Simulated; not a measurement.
Set up this calculation, as the native input.

- Task: band structure
- Functional: PBE
- Potentials or basis: built-in PAW
- Cutoff: 420 eV (not typed: the program's choice for these potentials)
- k mesh: 5 × 5 × 3
- Occupations: fermi-dirac, width 0.05 eV
- Spin: no spin polarisation
- Path: [["G", "Y", "F", "L", "I"], ["I1", "Z", "F1"], ["Y", "X1"], ["X", "G", "N"], ["M", "G"]]
- Points for each segment of the path: 10

ZrO2:

```xyz
12
Lattice="6.6350 -1.9928 0.0000 6.6350 1.9928 0.0000 -2.0764 0.0000 6.7444" Properties=species:S:1:pos:R:3 pbc="T T T"
Zr   10.2928    0.0000    5.3162
Zr   10.2717    0.0000    1.4301
Zr    0.9219    0.0000    5.3142
Zr    0.9009    0.0000    1.4281
O    12.2341    0.0000    0.8221
O     3.0812    0.0000    5.3331
O    10.5184    0.0000    3.3415
O     8.0434    0.0000    5.7599
O     3.1503    0.0000    0.9845
O     0.6752    0.0000    3.4028
O     8.1124    0.0000    1.4113
O    -1.0404    0.0000    5.9223
```

The cell comes from a database or a generator and needn't be the stable form of this composition.

The input as run:

input.yaml

```yaml
crystal:
  lattice:
    - [6.6350096902, -1.9927788869, 0.0]
    - [6.6350096902, 1.9927788869, 0.0]
    - [-2.0763673399, 0.0, 6.7443524632]
  atoms:
    - { symbol: Zr, position: [0.89897747, 0.89897747, 0.78825002] }
    - { symbol: Zr, position: [0.80723488, 0.80723488, 0.21204798] }
    - { symbol: Zr, position: [0.19276512, 0.19276512, 0.78795202] }
    - { symbol: Zr, position: [0.10102253, 0.10102253, 0.21174998] }
    - { symbol: O, position: [0.94100373, 0.94100373, 0.12188958] }
    - { symbol: O, position: [0.35592178, 0.35592178, 0.79074856] }
    - { symbol: O, position: [0.8701711, 0.8701711, 0.49545385] }
    - { symbol: O, position: [0.73976128, 0.73976128, 0.85403221] }
    - { symbol: O, position: [0.26023872, 0.26023872, 0.14596779] }
    - { symbol: O, position: [0.1298289, 0.1298289, 0.50454615] }
    - { symbol: O, position: [0.64407822, 0.64407822, 0.20925144] }
    - { symbol: O, position: [0.05899627, 0.05899627, 0.87811042] }
hamiltonian:
  xc: pbe
  pseudopotentials: { kind: paw }
kpoints:
  mp_grid: { grid: [5, 5, 3] }
  band_path:
    path:
      - [[0.0, 0.0, 0.0], [-0.5, -0.5, -1.0], [0.9695434639, 0.9695434639, -2.1163511304], [-0.5, -0.5, -0.5], [-0.7116504144, -0.2883495856, -0.5]]
      - [[-0.2883495856, 0.2883495856, 0.5], [0.0, 0.0, 0.5], [-1.9695434639, -1.9695434639, 1.1163511304]]
      - [[-0.5, -0.5, -1.0], [-0.6106850795, -0.3893149205, -1.0]]
      - [[-0.3893149205, 0.3893149205, 0.0], [0.0, 0.0, 0.0], [-0.5, 0.0, -0.5]]
      - [[-0.5, 0.0, 0.0], [0.0, 0.0, 0.0]]
    npoints: 10
scf:
  occupations: { method: fermi_dirac, width: 0.05 }
  n_extra_bands: 30
output:
  forces: true
  stress: true
  eigenvalues: true
  fatbands: false
```

Potentials or basis: built-in PAW.

Command:

```console
$ dft run input.yaml --threads 4 --pin off --max-ram 11264MiB --backend cpu --events-out ev --progress --plain --runs-dir out
```

It gave:

```
Pressure                : 2.5 GPa
Largest force           : 0.085 eV/Å
Band gap on the k mesh  : 4.45 eV, indirect (least direct gap 4.64 eV)
Band gap along the path : 4.42 eV, indirect (least direct gap 4.64 eV)
```

Caveat: the pressure holds a Pulay correction of +0.6 GPa for the finite cutoff.

Wall time 14 s on 4 threads of Arm Neoverse V2, on a shared host, peak memory 1 GiB.
